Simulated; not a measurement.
The cell below derives from a database structure.

Input and command of a plane-wave DFT calculation:

```yaml
crystal:
  lattice:
    - [-2.9355624179, -0.0111743627, 0.0185462362]
    - [0.0299162675, -0.0192035347, -4.8094218714]
    - [-0.0193545639, -4.9886530148, -0.0206200722]
  atoms:
    - { symbol: Ti, position: [0.5276296814, 0.7327271335, 0.8435834847] }
    - { symbol: Ti, position: [0.9795590142, 0.7294950863, 0.3321689274] }
    - { symbol: Ti, position: [1.0027256519, 0.25890934, 0.6575396707] }
    - { symbol: Ti, position: [0.4855149673, 0.2870102893, 0.1657562077] }
    - { symbol: O, position: [0.0009723084, 0.9996335151, 1.0076841534] }
    - { symbol: O, position: [0.5035983768, -0.0077753641, 0.4932675561] }
basis:
  ecutwfc: 420
kpoints:
  mp_grid: { grid: [8, 4, 4] }
hamiltonian:
  xc: pbe
scf:
  occupations: { method: gaussian, width: 0.2 }
  lower_state_search: "off"
output:
  forces: true
  stress: true
  eigenvalues: true
relax:
  adjacent_minimum: "off"
  f_tol: 0.025
  max_steps: 60
  cell: { stress_tol: 0.25 }
```

```bash
dft run input.yaml --threads 1 --pin off --max-ram 2560MiB --backend cpu --events-out ev --progress --plain --runs-dir out
```

Processor: AMD EPYC 7R43 64-Core Processor (Zen 3), 1 thread, on a host shared with other jobs.

How long does it run, and how much memory does it take?

About 2.6 min, peak memory 0.46 GiB. It solves 36 bands at 68 k points (after reduction by symmetry) with about 1433 plane waves (on the last cell), in 51 SCF iterations over 8 ionic steps.
